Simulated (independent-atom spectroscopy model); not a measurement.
Ni₃C: photoelectron survey

Material: Ni₃C, density 8.079 g/cm³ (from a cell in the Crystallography Open Database). Simulated survey. Each area is atoms × Dirac-Hartree-Slater cross section × dipole angular factor (unpolarised light) × TPP-2M mean free path, with flat transmission and tabulated elemental binding energies, so there are no chemical shifts. The TPP-2M gap parameter is set to 0, which shortens the paths if the solid is an insulator. Listed are full shells bound by more than 14 eV, with kinetic energy above 150 eV and area above 1 % of the strongest (a doublet is listed only if both partners pass the cuts on binding and kinetic energy, and then whole if its stronger partner passes 1 %); Auger lines and the 2s levels of N, O and F are left out, and shallow levels are bands in real solids.

Conditions: photon energy 1486.7 eV, 60° between source and analyser.

Peaks as binding energy (eV) (assignment, relative intensity): 66.2 (Ni 3p3/2, 18.6), 68.0 (Ni 3p1/2, 9.7), 110.8 (Ni 3s, 11.5), 284.2 (C 1s, 3.9), 852.7 (Ni 2p3/2, 100.0), 870.0 (Ni 2p1/2, 50.7), 1008.6 (Ni 2s, 31.3).
